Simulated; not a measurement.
Runs of the program on Te2Mo. The cell holds a slab with vacuum, 12 atoms: a = 3.561 Å, b = 3.561 Å, c = 38.990 Å, α = 90.00°, β = 90.00°, γ = 120.00°.

| task | level | U | cell | hubbard projectors | double counting | gap on the mesh (eV) | largest force (eV/Å) |
| --- | --- | --- | --- | --- | --- | --- | --- |
| single point | PBEsol | - | as given | - | - | 1.09 | 0.18 |
| single point | PBEsol+U | Mo d U = 4 eV | as given | ortho-atomic (the default) | fll (the default) | 1.12 | (a) |
| single point | PBE | - | strained by -1 % | - | - | (b) | 0.22 |
| single point | PBEsol+U | Mo d U = 3 eV | as given | ortho-atomic (the default) | fll (the default) | 1.12 | 0.23 |
| relaxation of cell and atoms | BLYP | - | relaxed | - | - | 1.17 | 0.01 |

Alike in all rows: potentials or basis built-in PAW; no spin polarisation; k mesh 7 × 7 × 1; cutoff (eV) 420; smearing fermi-dirac 0.05 eV.

Task: Fill in the values left out.

Result: (a) 0.25; (b) 1.10.

Caveats: odd divisions of the mesh miss points on the zone boundary, where band edges often lie, so the gap on the mesh can be too wide; spin-orbit coupling is left out, which moves the levels of the heavy elements; the PAW data sets come from PBE, with cores solved anew for the run's functional, which leaves a small shift of forces and pressure (some runs); the U is typed as a test and isn't derived for this compound (some runs); the plane-wave basis is chosen anew once the cell has moved, so the energies of steps on either side of that aren't comparable (some runs).

A k mesh can miss the band edges, and the runs leave out spin-orbit coupling on Mo, Te.

Wall-clock times with 12 atoms in the input: PBEsol single point, 6.3 s; PBEsol+U single point (2 runs), 8.5 to 8.6 s each; PBE single point, 30 s; BLYP cell relaxation, 3.6 min. They ran on 4 threads of Arm Neoverse V1 or Arm Neoverse V2. Launch command: `dft run input.yaml --threads 4 --pin off --max-ram 11264MiB --backend cpu --events-out ev --progress --plain --runs-dir out`. This isn't a like-for-like benchmark. The hosts were shared, and the program was a development build.
